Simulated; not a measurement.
**ThS2, one structure, two calculations**

Cell: a COD entry, ions relaxed with PBE at fixed cell.

```cif
data_ThS2
_symmetry_space_group_name_H-M 'Pnma'
_symmetry_Int_Tables_number 62
_cell_length_a 7.2630
_cell_length_b 4.2670
_cell_length_c 8.6170
_cell_angle_alpha 90.000
_cell_angle_beta 90.000
_cell_angle_gamma 90.000
loop_
_atom_site_label
_atom_site_type_symbol
_atom_site_symmetry_multiplicity
_atom_site_Wyckoff_symbol
_atom_site_fract_x
_atom_site_fract_y
_atom_site_fract_z
Th Th 4 c 0.7504 0.7500 0.1183
S5 S 4 c 0.1394 0.7500 0.0705
S9 S 4 c 0.5280 0.7500 0.8344
```

One atom of each set is listed.

First run. Computed with an electronic-structure code: DFT, PBE, plane waves and PAW, scalar-relativistic, 420 eV cutoff, Γ-centred 4×7×4 k-points, Fermi–Dirac smearing 0.02 eV.

| site | V_zz (10²¹ V/m²) | η |
| --- | --- | --- |
| Th | -18.94 | 0.53 |
| S5 | 2.17 | 0.34 |
| S9 | -2.74 | 0.12 |

Second run. The same atoms and settings, except that spin–orbit coupling is included (fully relativistic PAW files).

**Question.** Given the first result, estimate the second.

**Answer.** 

```tsv
site	V_zz	η	change of V_zz
Th	-19.78	0.53	-0.84
S5	2.22	0.34	+0.05
S9	-2.76	0.12	-0.02
```

The largest change of V_zz is on Th, from -18.94 to -19.78. In per cent, |V_zz| changes by +4 on Th, +1 to +2 on S (all sites that start above 0.5).

Time and hardware: of two timed runs behind this (inputs of 12 atoms), the shorter took 2.2 min of wall time and the longer 6.2 min, on one thread of AMD EPYC 7R43 (Zen 3). Launch command: `dft run input.yaml --threads 1 --pin off --max-ram 3072MiB --backend cpu --events-out ev --progress --plain --runs-dir out`. The hosts were shared, and the program was a development build.
